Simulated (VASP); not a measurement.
The system is ScS.

```xyz
2
Lattice="0.0000 2.5830 2.5830 2.5830 0.0000 2.5830 2.5830 2.5830 0.0000" Properties=species:S:1:pos:R:3 pbc="T T T"
Sc    2.5830    2.5830    2.5830
S     0.0000    0.0000    0.0000
```

```yaml
Program: VASP 6.6.1
Task: relaxation of cell and atoms
Functional: optB88-vdW
Potentials_or_basis: VASP PAW PBE potentials, release 64 (Sc_sv, S)
Cutoff: 600 eV
k_mesh: 9 × 9 × 9
Occupations: fermi-dirac, width 0.05 eV
Spin: no spin polarisation
```

At the start: pressure 3.1 GPa; volume 17.23 Å³/atom.

**Question.** How do energy, volume and symmetry change on relaxing?

**Answer.** Over 3 steps the energy falls by 4.7 meV/atom and the volume is 17.73 Å³/atom (+2.9 %); space group Fm-3m (No. 225, to 0.05 Å).

Step by step:
```csv
step,energy change (eV),largest force (eV/Å),pressure (GPa),volume (Å³)
1,0.0000,0.0000,3.10,34.47
2,-0.0051,0.0000,-1.89,36.16
3,-0.0094,0.0000,0.03,35.46
```

Final structure:
```
CELL_PARAMETERS angstrom
0.00000 2.60753 2.60753
2.60753 0.00000 2.60753
2.60753 2.60753 0.00000
ATOMIC_POSITIONS crystal
Sc 0.50000 0.50000 0.50000
S 0.00000 0.00000 0.00000
```

Caveat: the PAW data sets were made with another functional, which shifts forces and pressure a little.

Timing: the optB88-vdW cell relaxation behind this (2 atoms in its input) took 2.9 min on one MPI rank of Intel Xeon Platinum 8559C (Emerald Rapids). Command: `mpirun -np 1 vasp_std > vasp.out`. The host was shared with other jobs.
